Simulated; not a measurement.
**NbTe2: density of states with PBEsol+U**

Crystal: NbTe2.

```
CELL_PARAMETERS angstrom
3.72046 0.00000 0.00000
-1.86023 3.22202 0.00000
0.00000 0.00000 7.14827
ATOMIC_POSITIONS crystal
Te 0.33333 0.66667 0.25437
Te 0.66667 0.33333 0.74563
Nb 0.00000 0.00000 0.00000
```

Measurements of this composition are mostly on another form, of space group No. 12.

```json
{"Program": "unnamed code", "Task": "density of states", "Functional": "PBEsol", "Potentials or basis": "all-electron LAPW, scalar-relativistic", "Cutoff": "218 eV (chosen from the basis error)", "Basis error allowed": "0.002 eV/atom", "k mesh": "8 × 8 × 4", "Occupations": "fermi-dirac, width 0.05 eV", "Spin": "no spin polarisation", "Hubbard terms": "Nb d U = 8 eV"}
```

| Item | Value |
| --- | --- |
| Pressure | 5.6 GPa |
| Largest force | 0.871 eV/Å |
| Band gap on the k mesh | none (metal or under the smearing width) |

Forces on the atoms (eV/Å):
```
Te   0.000  0.000  0.871
Te   0.000  0.000 -0.871
Nb   0.000  0.000  0.000
```

Stress tensor (GPa, compression positive):
```
6.39 0.00 0.00
0.00 6.39 0.00
0.00 0.00 3.92
```

Levels at points of the mesh, in eV from the Fermi level:
```
             k point  band 35  band 36  band 37  band 38  band 39  band 40  band 41  band 42  band 43  band 44
  (0.00, 0.00, 0.00)    -1.55    -1.55    -0.23     1.40     1.40     3.11     3.11     4.09     4.09     5.45
 (0.00, 0.00, -0.50)    -1.53    -1.53    -0.61     1.26     1.26     3.12     3.12     4.32     4.32     5.58
 (0.00, -0.50, 0.00)    -2.97    -2.17    -1.68    -1.31    -0.47     3.23     3.29     3.47     5.14     5.26
(0.00, -0.50, -0.50)    -3.34    -1.79    -1.33    -1.11    -0.22     2.92     3.22     3.95     4.54     4.98
```

States per cell in windows of 1 eV (zero at the Fermi level; states under -8 eV left out):
| from (eV) | total |
| --- | --- |
| -8.0 | 0.00 |
| -7.0 | 0.00 |
| -6.0 | 0.37 |
| -5.0 | 1.63 |
| -4.0 | 2.74 |
| -3.0 | 2.10 |
| -2.0 | 3.68 |
| -1.0 | 2.42 |
| 0.0 | 0.97 |
| 1.0 | 0.09 |
| 2.0 | 1.67 |
| 3.0 | 3.81 |
| 4.0 | 2.52 |
| 5.0 | 1.57 |

Run time: 73 s on 2 threads of Arm Neoverse V2, on a shared host, peak memory 0.51 GiB.

Caveat: the magnetic or orbital state may not be the lowest; U is the effective U less J, on atomic orbitals that reach past the spheres; this functional lacks dispersion, which binds the layers, so the pressure and a relaxed spacing across them are unreliable; U without spin polarisation on a metal has little footing; the U is typed as a test and isn't derived for this compound; the density of states is complete only up to the lowest level of the last band computed. The run has no spin-orbit coupling, so splittings on Te are missing.
